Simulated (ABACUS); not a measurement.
Crystal: ZrTiN2.

```
Zr Ti N
1.0
     3.15874    0.00000    0.00000
     0.00000    3.15874    0.00000
     0.00000    0.00000    4.45966
Zr Ti N
1 1 2
Cartesian
  0.0000 0.0000 0.0000
  1.5794 1.5794 2.2298
  1.5794 1.5794 0.0000
  0.0000 0.0000 2.2298
```

The cell comes from a database or a generator and needn't be the stable form of this composition.

* Program: ABACUS 3.10.1
* Task: single point
* Functional: PBE
* Potentials or basis: PseudoDojo NC SR 0.4.1 PBE standard
* Cutoff: 1143 eV
* Density cutoff: 4572 eV
* Basis: plane waves
* k mesh: 8 × 8 × 6
* Occupations: fermi-dirac, width 0.05 eV
* Spin: no spin polarisation

On this cell: pressure -2.5 GPa; largest force under 0.003 eV/Å; band gap on the k mesh none (metal or under the smearing width).

The same run follows on a disturbed copy (atoms moved at random, drawn with an rms of 0.05 Å):

```
Zr Ti N
1.0
     3.15874    0.00000    0.00000
     0.00000    3.15874    0.00000
     0.00000    0.00000    4.45966
Zr Ti N
1 1 2
Direct
  0.99415 0.00377 0.00921
  0.50149 0.49707 0.49908
  0.50685 0.50231 0.99477
  0.01507 0.99389 0.51393
```

What changes?

The energy (extrapolated to zero smearing) moves by +11.6 meV/atom; pressure -2.2 GPa; largest force 0.695 eV/Å; band gap on the k mesh none (metal or under the smearing width).

Forces on the atoms (eV/Å):
```
Zr   0.648 -0.178 -0.178
Ti   0.095  0.054  0.316
N   -0.430 -0.012  0.389
N   -0.313  0.136 -0.526
```

Stress tensor (GPa, compression positive):
```
-2.53 -0.09  0.08
-0.09 -2.47 -0.02
 0.08 -0.02 -1.62
```

Caveats: there are fewer bands than atomic start orbitals, so a level may be missed at k points of high symmetry.

Of two timed runs behind this (PBE single point; inputs of 4 atoms), the shorter took 49 s of wall time and the longer 2 min, on 4 MPI ranks of Intel Xeon Platinum 8375C (Ice Lake). Launch command: `OMP_NUM_THREADS=1 mpirun -np 4 abacus > log`. The hosts were shared with other jobs.
